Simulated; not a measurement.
## Ti6O: a faulty run and its cure

Someone meant to compute Ti6O with PBE, plane waves and PAW and wrote this input.

```yaml
crystal:
  lattice:
    - [5.1299998608, 0.0, 0.0]
    - [-2.5649999304, 4.4427102009, 0.0]
    - [0.0, 0.0, 4.74]
  atoms:
    - { symbol: Ti, position: [0.333, 0.0, 0.25] }
    - { symbol: Ti, position: [0.0, 0.333, 0.25] }
    - { symbol: Ti, position: [0.667, 0.667, 0.25] }
    - { symbol: Ti, position: [0.0, 0.667, 0.75] }
    - { symbol: Ti, position: [0.0, 0.0, 0.0] }
    - { symbol: Ti, position: [0.333, 0.333, 0.75] }
    - { symbol: O, position: [0.667, 0.0, 0.75] }
basis:
  ecutwfc: 420
kpoints:
  mp_grid: { grid: [12, 12, 8] }
hamiltonian:
  xc: pbe
scf:
  occupations: { method: gaussian, width: 0.1 }
  max_iter: 58
output:
  forces: true
  stress: true
  eigenvalues: true
```

Command:

```bash
dft run input.yaml --threads 2 --pin off --max-ram 5120MiB --backend cpu --events-out ev --progress --plain --runs-dir out
```

The program printed (HF is the Harris–Foulkes energy, dr2 the density residual in eV):

```text
Pseudopotential: Ti, paw, valence charge 12, recommended cutoff 420 eV (normal)
Pseudopotential: O, paw, valence charge 6, recommended cutoff 420 eV (normal)
Crystal: 7 atoms, lattice volume = 108.030 Å³
Basis set: ecut = 420 eV, 2097 PW (Γ), exchange–correlation on 72×72×64 points (8 copies of the dense FFT grid, shifted against one another)
Bands: 47, of which v1, the nominal top of the filled ones, is band 39 counted from 1 (38 counted from 0)
Symmetry: 2 space group operations
Space group: Cm (ITA 8), of the structure as read, at distance tolerance 4.8e-5 Å
k-points: 320 of 1152 (time reversal used)
Initial density: superposition of atomic densities, corrected by the library's trained network
SCF iter   1: HF=-15557.483753 eV  Δρ=2.13e-2  dr2=7.11e-1
SCF iter   2: HF=-15557.410344 eV  Δρ=9.34e-3  dr2=1.24e-1
SCF iter   3: HF=-15557.391303 eV  Δρ=3.27e-3  dr2=1.93e-2
SCF iter   4: HF=-15557.389073 eV  Δρ=1.12e-3  dr2=2.32e-3
   ...
SCF iter   7: HF=-15557.388896 eV  Δρ=4.57e-5  dr2=2.68e-6
SCF iter   8: HF=-15557.388895 eV  Δρ=1.42e-5  dr2=2.17e-7
SCF iter   9: F=-15557.388895 eV  HF=-15557.388895 eV  Δρ=3.30e-6  dr2=9.74e-9
SCF 1 converged in 9 iterations: F = -15557.388895 eV  dr2 = 9.74e-9
SCF converged after 9 iterations
Free energy (F): -15557.388895 eV
E sigma→0 (E₀):  -15557.363246 eV
Entropy (-TS):   -0.051299 eV (-7.328 meV/atom)
Fermi energy:    13.254197 eV
--- Forces (eV/Å), atoms counted from 1 ---
  atom   1  Ti     2.77715716     0.00000000     0.86932212
  atom   2  Ti    -2.15365560     2.21874159     2.59702349
  atom   3  Ti    -2.15365560    -2.21874159     2.59702349
  atom   4  Ti     2.28676118    -2.75204815    -1.87363873
  atom   5  Ti    -2.88872347     0.00000000    -1.99201365
  atom   6  Ti     2.28676118     2.75204815    -1.87363873
  atom   7  O     -0.15452687     0.00000000    -0.32405174
--- Stress (GPa, compression-positive) ---
        9.042631       0.000000      -7.805360
        0.000000      13.915310       0.000000
       -7.805359       0.000000      12.387027
  P = ⅓ Tr σ = 11.7817 GPa (117.817 kbar)
```

**Question.** Which fault does the input hold?
A. Two atoms' positions swapped
B. A total moment locked at a wrong value
C. An atom listed twice
D. Starting moments far too small
E. A key that the program doesn't know

**Answer.** A. Two unlike atoms sit on each other's sites. The cure is the atoms on their own sites.

The change to the input (which also takes the iteration limit of the reference run):

```diff
 crystal:
   atoms:
-    - { symbol: Ti, position: [0.0, 0.0, 0.0] }
+    - { symbol: Ti, position: [0.667, 0.0, 0.75] }
-    - { symbol: O, position: [0.667, 0.0, 0.75] }
+    - { symbol: O, position: [0.0, 0.0, 0.0] }
 scf:
-  max_iter: 58
```

Result of the mended run: a pressure of -0.23 GPa, a largest force of 0.486 eV/Å, no gap. The faulty run's energy lay 1.60 eV per atom higher.

The mended run took 50 s on 2 threads of Intel(R) Xeon(R) Processor @ 2.50GHz (Skylake/Cascade Lake), with other jobs on the host, peak memory 0.73 GiB.